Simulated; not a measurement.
Runs of the program on TiO. It takes space group P-6m2 (No. 187, hexagonal). The conventional cell has a = 3.031 Å, b = 3.031 Å, c = 3.238 Å, α = 90.00°, β = 90.00°, γ = 120.00°. Ti (site symmetry -6m2) is surrounded by 6 O at 2.38 Å. O (site symmetry -6m2) has 6 Ti at 2.38 Å as nearest neighbours.

```tsv
level	cutoff (eV)	gap on the mesh (eV)	pressure (GPa)
HF	420	(a)	-18.3
r2SCAN50	500	2.74	-49.0
PBEsol0	420	1.14	-46.0
PBE0	420	1.18	-42.1
```

Alike in all rows: task single point; potentials or basis built-in PAW; no spin polarisation; cell as given; k mesh 5 × 5 × 4; smearing fermi-dirac 0.05 eV; the mesh is coarse, so values aren't converged.

Problem. Estimate the missing entries.

Solution. (a) 7.92.

Caveats: all runs use coarse meshes; odd divisions of the mesh miss points on the zone boundary, where band edges often lie, so the gap on the mesh can be too wide; the PAW data sets come from PBE, with cores solved anew for the run's functional, which leaves a small shift of forces and pressure; the thresholds are loose for stress; the pressure on the cell as given is tens of GPa (some runs); so large a pressure means that the cell lies far from this level's equilibrium, or that cutoff or potentials fall short (some runs).

A k mesh can miss the band edges.

Wall times with 2 atoms in the input: PBE0 single point, 9.3 s; PBEsol0 single point, 9.3 s; r2SCAN50 single point, 13 s; HF single point, 14 s. They ran on 2 threads of Arm Neoverse V2. Each time covers all that its run computed. The hosts were shared with other jobs. The program was a development build.
